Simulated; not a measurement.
**B6As — ¹¹B NMR of the central transition**

Cell: a computed structure from the Materials Project (it need not be an observed phase).

Space group R-3m:H (No. 166); a = 6.1368, c = 11.8948 Å, γ = 120.00°.

```
site  Wyckoff  site symmetry       x       y       z
  B1      18h             .m  0.8968  0.7936  0.1185
  B3      18h             .m  0.1831  0.8169  0.6387
  As       6c             3m  0.0000  0.0000  0.6006
```

One atom of each set is listed; the run and its k-mesh use a cell of 14 atoms with edges of 5.32, 5.32, 5.32 Å.

Computed with an electronic-structure code: DFT, PBE, plane waves and PAW, scalar-relativistic, 420 eV cutoff, Γ-centred 6×6×6 k-points, Fermi–Dirac smearing 0.05 eV.

¹¹B has I = 3/2 and Q = 40.59 mb (Pyykkö 2018); at 23.5 T its Larmor frequency is ν₀ = 321.1 MHz. Only the quadrupole interaction is simulated: positions count from each site's isotropic chemical shift, and J coupling is left out, as are shift anisotropy and dipolar coupling, which fast spinning averages.

(1) Give C_Q, η, the quadrupolar product P_Q = |C_Q|(1 + η²/3)^½, the second-order isotropic shift and the breadth of the pattern (fast magic-angle spinning) for each B site.

## Answers

(1) 

| site | first shell | C_Q (MHz) | η | P_Q (MHz) | δ_QIS (ppm) | breadth (kHz) |
| --- | --- | --- | --- | --- | --- | --- |
| B1 | 6 B at 1.77–1.90 Å | -1.22 | 0.25 | 1.24 | -0.370 | 0.271 |
| B3 | 5 B at 1.73–1.81 Å, 1 As at 2.00 Å | 0.274 | 0.66 | 0.294 | -0.0209 | 0.0155 |

δ_QIS = −(ν_Q²/30ν₀²)[I(I+1) − 3/4](1 + η²/3) × 10⁶ ppm with ν_Q = 3|C_Q|/[2I(2I−1)]; it falls as 1/B₀² in ppm, and the breadth as 1/B₀ in kHz.

Run time: the run behind this (14 atoms in its input) took 23 s on one thread of Intel Xeon Platinum 8259CL (Skylake/Cascade Lake). The command was `dft run input.yaml --threads 1 --pin off --max-ram 2560MiB --backend cpu --events-out ev --progress --plain --runs-dir out`. The host was shared with other jobs. The program was a development build.
